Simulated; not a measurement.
# ScTe (P6_3/mmc): notebook, part 2 of 2

Earlier steps stand in the parts before.

## 4. Elastic constants, PBE (volume scaled by 0.8)

run.py reads:

```python
import json

import ase.io
import numpy as np
from ase.calculators.calculator import CalculationFailed, Calculator
from ase.stress import full_3x3_to_voigt_6_stress
from ase.units import GPa

import dft as az

class DftCalculator(Calculator):
    implemented_properties = ["energy", "free_energy", "forces", "stress", "magmom"]

    def calculate(self, atoms, properties, system_changes):
        super().calculate(atoms, properties, system_changes)
        structure = atoms.copy()
        structure.set_constraint()
        structure.set_momenta(None)
        structure.set_masses(None)
        outcome = (
            az.Crystal.from_ase(structure)
            .calculation()
            .basis(xc_grid=2)
            .kpoints(5, 5, 3)
            .functional("pbe")
            .pseudopotentials(kind="paw")
            .scf(tolerance=2e-10)
            .occupations(method="fermi_dirac", width=0.15)
            .forces()
            .stress()
            .run(threads=2)
        )
        if not outcome.report["converged"]:
            raise CalculationFailed("SCF not converged")
        report = outcome.report
        self.results = {
            "free_energy": report["lagrangian_ev"],
            "energy": report["lagrangian_ev"],
            "forces": np.array(report["forces_ev_ang"]),
            "stress": -GPa * full_3x3_to_voigt_6_stress(report["stress_gpa"]),
            "magmom": report["magnetization_mub"],
        }

np.set_printoptions(precision=5, suppress=True, linewidth=110)
atoms = ase.io.read("ScTe.cif")
atoms.info.pop("occupancy", None)
atoms.calc = DftCalculator()
cell = atoms.cell[:].copy()
pairs = [(0, 0), (1, 1), (2, 2), (1, 2), (0, 2), (0, 1)]
C = np.zeros((6, 6))
for j, (a, b) in enumerate(pairs):
    stress = []
    for e in (0.005, -0.005):
        strain = np.eye(3)
        strain[a, b] += e if a == b else e / 2
        strain[b, a] = strain[a, b]
        atoms.set_cell(cell @ strain, scale_atoms=True)
        stress.append(atoms.get_stress())
    C[:, j] = (stress[0] - stress[1]) / (2 * 0.005) / GPa
print("clamped-ion stress-strain coefficients (GPa, Voigt)", C.round(1), sep="\n")
print(f"Voigt bulk modulus {(C[:3, :3].sum()) / 9:.1f} GPa")
json.dump({"C": C.tolist()}, open("results.json", "w"))
```

ScTe.cif reads:

```cif
data_ScTe
_cell_length_a 3.82652583
_cell_length_b 3.82652583
_cell_length_c 6.25222016
_cell_angle_alpha 90.00000000
_cell_angle_beta 90.00000000
_cell_angle_gamma 120.00000000
_space_group_name_H-M_alt 'P6_3/mmc'
_space_group_name_Hall '-P 6c 2c'
_space_group_IT_number 194
loop_
_space_group_symop_operation_xyz
'x,y,z'
'-x,-y,-z'
'x-y,x,z+1/2'
'-x+y,-x,-z+1/2'
'-y,x-y,z'
'y,-x+y,-z'
'-x,-y,z+1/2'
'x,y,-z+1/2'
'-x+y,-x,z'
'x-y,x,-z'
'y,-x+y,z+1/2'
'-y,x-y,-z+1/2'
'-y,-x,-z+1/2'
'y,x,z+1/2'
'-x,-x+y,-z'
'x,x-y,z'
'-x+y,y,-z+1/2'
'x-y,-y,z+1/2'
'y,x,-z'
'-y,-x,z'
'x,x-y,-z+1/2'
'-x,-x+y,z+1/2'
'x-y,-y,-z'
'-x+y,y,z'
loop_
_atom_site_label
_atom_site_type_symbol
_atom_site_symmetry_multiplicity
_atom_site_Wyckoff_symbol
_atom_site_fract_x
_atom_site_fract_y
_atom_site_fract_z
_atom_site_occupancy
Te1 Te 2 c 0.6666666667 0.3333333333 0.7500000000 1
Sc1 Sc 2 a 0.0000000000 0.0000000000 0.5000000000 1
```

Potentials or basis: built-in PAW.

Run with:

```sh
python run.py
```

Wall time 17 s (2 threads of Arm Neoverse V2, shared host); peak memory 0.51 GiB.

The run converged. Its results:

| Quantity | Value |
| --- | --- |
| Voigt bulk modulus | 176 GPa |

Elastic tensor in Voigt notation (GPa, ions clamped, in the Cartesian axes of the cell as first typed):
```
243  85 173   0   0   0
 85 243 173   0   0   0
179 179 224   0   0   0
  0   0   0 149   0   0
  0   0   0   0 149   0
  0   0   0   0   0  79
```

Caveat: the k mesh is coarse (spacing up to 0.38 Å⁻¹), so the values aren't converged; the cell is far from rest, and the constants hold its pressure. The run has no spin-orbit coupling, so splittings on Te are missing.

## 5. Ladder of functionals, exchange-only PBE, spin-orbit coupling, no magnetisation (volume scaled by 0.92)

run.py reads:

```python
import json

import ase.io
import numpy as np

import dft as az

atoms = ase.io.read("POSCAR", format="vasp")

calculation = (
    az.Crystal.from_ase(atoms)
    .calculation()
    .kpoints(8, 8, 4)
    .functional(exchange="pbe", correlation="none")
    .pseudopotentials(kind="nc_fr")
    .spin("noncollinear", soc=True)
    .mixing(algorithm="msr1", beta=0.2)
    .occupations(method="methfessel_paxton", width=0.1)
    .xc_energy_on_converged_density(("lda", "pbe", "pbesol", "rpbe", "revpbe", "blyp"))
    .forces()
    .stress()
    .band_table(publish=True)
)
outcome = calculation.run(threads=2, events_out="events.jsonl")

report = outcome.report
for line in open("events.jsonl"):
    event = json.loads(line)
    if event["event"] == "scf_iter":
        d = event["data"]
        print(f"SCF {d['iter']:3d}  HF = {d['harris_foulkes_ev']:.6f} eV  dr2 = {d['dr2_ev']:.2e} eV")
    elif event["event"] in ("relax_step", "md_step"):
        d = event["data"]
        print(f"{event['event']} {d['step']:3d}  E = {d['lagrangian_ev']:.6f} eV")
np.set_printoptions(precision=5, suppress=True, linewidth=110)
print("converged:", report["converged"], "after", report["n_iterations"], "iterations")
print(f"free energy {report['free_energy_ev']:.6f} eV, Fermi level {report['fermi_energy_ev']:.4f} eV")
for key in ("band_edges_ev", "magnetization_mub", "site_moments_mub", "site_moments_nc_mub", "forces_ev_ang",
                "stress_gpa"):
    if report.get(key) is not None:
        print(key, np.array(report[key]), sep="\n")
```

POSCAR reads:

```
ScTe
1.0
    4.0090111417      0.0000000000      0.0000000000
   -2.0045055708      3.4719054927      0.0000000000
    0.0000000000      0.0000000000      6.5503857446
Te Sc
2 2
Direct
    0.6666666667      0.3333333333      0.7500000000
    0.3333333333      0.6666666667      0.2500000000
    0.0000000000      0.0000000000      0.5000000000
    0.0000000000      0.0000000000      0.0000000000
```

Potentials or basis: NC.

Run with:

```sh
python run.py
```

Output:

```text
DeckWarning: basis.ecutwfc = 1088.45545 eV, auto-derived from the records' recommended cutoffs: set by Te (normal level)
PlacementWarning: RAYON_NUM_THREADS=2 ignored (pool sized by the plan → 2); use plan(threads=…)
SCF   1  HF = -8232.328876 eV  dr2 = 5.79e+00 eV
SCF   2  HF = -8231.651639 eV  dr2 = 3.10e+00 eV
SCF   3  HF = -8230.843348 eV  dr2 = 1.53e-01 eV
SCF   4  HF = -8230.813609 eV  dr2 = 1.67e-02 eV
SCF   5  HF = -8230.813387 eV  dr2 = 1.21e-03 eV
SCF   6  HF = -8230.814011 eV  dr2 = 6.22e-05 eV
SCF   7  HF = -8230.814000 eV  dr2 = 3.04e-06 eV
SCF   8  HF = -8230.814002 eV  dr2 = 5.69e-08 eV
converged: True after 8 iterations
free energy -8230.814002 eV, Fermi level 15.2034 eV
magnetization_mub
0.0
site_moments_nc_mub
[[0. 0. 0.]
 [0. 0. 0.]
 [0. 0. 0.]
 [0. 0. 0.]]
forces_ev_ang
[[-0.  0. -0.]
 [ 0. -0.  0.]
 [ 0.  0.  0.]
 [ 0. -0. -0.]]
stress_gpa
[[21.56226 -0.       0.     ]
 [-0.      21.56226 -0.     ]
 [ 0.      -0.      24.4837 ]]
```

engine_input.yaml:

```text
crystal:
  lattice:
    - [4.0090111417, 0.0, 0.0]
    - [-2.0045055708, 3.4719054927, 0.0]
    - [0.0, 0.0, 6.5503857446]
  atoms:
    - { symbol: Te, position: [0.6666666667, 0.3333333333, 0.75] }
    - { symbol: Te, position: [0.3333333333, 0.6666666667, 0.25] }
    - { symbol: Sc, position: [0.0, 0.0, 0.5] }
    - { symbol: Sc, position: [0.0, 0.0, 0.0] }
kpoints:
  mp_grid:
    grid: [8, 8, 4]
hamiltonian:
  xc:
    exchange: pbe
    correlation: none
  pseudopotentials:
    kind: nc_fr
magnetization:
  noncollinear: true
  spin_orbit: true
scf:
  mixing:
    algorithm: msr1
    beta: 0.2
  occupations:
    method: methfessel_paxton
    width: 0.1
output:
  xc_energy_on_converged_density: [lda, pbe, pbesol, rpbe, revpbe, blyp]
  forces: true
  stress: true
  eigenvalues: true
```

It took 44 s on 2 threads of Arm Neoverse V2, shared host; peak memory 1.6 GiB.

What came out:

- Free energy: -8230.8140 eV
- Pressure: 22.5 GPa
- Band gap on the k mesh: none (metal or under the smearing width)

Caveat: the potentials were made for another functional, which shifts forces and pressure.

## 6. Overview

```tsv
task	level	potentials or basis	spin	cell	k mesh	cutoff (eV)	smearing	driver	delta	atoms under strain	other keys	mesh quality	gap on the mesh (eV)
Wannier functions	revPBE	NC or PseudoDojo by element	off	as given	8 × 8 × 4	1120	gaussian 0.05 eV	chain	-	-	-	not flagged	none
elastic constants	PBE	built-in PAW	off	volume scaled by 0.8	5 × 5 × 3	420	fermi-dirac 0.15 eV	calculator	0.005	clamped	-	coarse	-
ladder of functionals	exchange-only PBE	NC	SOC, no magnetisation	volume scaled by 0.92	8 × 8 × 4	1088	methfessel-paxton 0.1 eV	chain	-	-	scf.mixing.algorithm = msr1; scf.mixing.beta = 0.2	not flagged	none
```

Caveats: some runs use coarse meshes; the potentials were made for another functional, which shifts forces and pressure (some runs); some levels weren't fully converged (some runs); the cell is far from rest, and the constants hold its pressure (some runs).

Total energies depend on the potentials used, so only differences within one code and one set of settings carry meaning.
